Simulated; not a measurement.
# Mg-25 NMR of the central transition in MgF2

Cell: a Materials Project structure (computed, not necessarily an observed phase), taken as it stands.

```cif
data_MgF2
_symmetry_space_group_name_H-M 'Pnnm'
_symmetry_Int_Tables_number 58
_cell_length_a 4.6440
_cell_length_b 4.7350
_cell_length_c 3.0923
_cell_angle_alpha 90.000
_cell_angle_beta 90.000
_cell_angle_gamma 90.000
loop_
_atom_site_label
_atom_site_type_symbol
_atom_site_symmetry_multiplicity
_atom_site_Wyckoff_symbol
_atom_site_fract_x
_atom_site_fract_y
_atom_site_fract_z
Mg Mg 2 a 0.5000 0.5000 0.5000
F F 4 g 0.7858 0.1798 0.5000
```

One atom of each set is listed.

Level of theory: DFT, PBE, plane waves and PAW, scalar-relativistic, 420 eV cutoff, Γ-centred 4×4×6 k-points, Fermi–Dirac smearing 0.02 eV.

Mg-25 has I = 5/2 and Q = 199.4 mb (Pyykkö 2018); at 35.2 T its Larmor frequency is ν₀ = 91.8 MHz. Only the quadrupole interaction is simulated: positions count from each site's isotropic chemical shift, and J coupling is left out, as are shift anisotropy and dipolar coupling, which fast spinning averages.

(1) Simulate the second-order pattern (fast magic-angle spinning, Gaussian broadening 0.06 kHz) of site Mg (6 F at 2.02–2.03 Å).

Results:

(1) The calculation gives C_Q = 3.17 MHz and η = 0.38, so ν_Q = 0.476 MHz and the centre of gravity lies at -7.51 ppm (-0.689 kHz).

```tsv
offset (kHz)	height
-1.764	0
-1.707	2
-1.650	7
-1.593	8
-1.535	9
-1.478	9
-1.421	9
-1.364	10
-1.307	11
-1.250	24
-1.192	35
-1.135	39
-1.078	44
-1.021	53
-0.964	84
-0.906	94
-0.849	74
-0.792	67
-0.735	64
-0.678	64
-0.620	66
-0.563	71
-0.506	84
-0.449	100
-0.392	81
-0.335	66
-0.277	59
-0.220	53
-0.163	49
-0.106	33
-0.049	4
0.009	0
```

Timing: the run behind this (6 atoms in its input) took 4.8 s of wall time on one thread of Arm Neoverse V2. The command was `dft run input.yaml --threads 1 --pin off --max-ram 3072MiB --backend cpu --events-out ev --progress --plain --runs-dir out`. The host was shared with other jobs. The program was a development build.
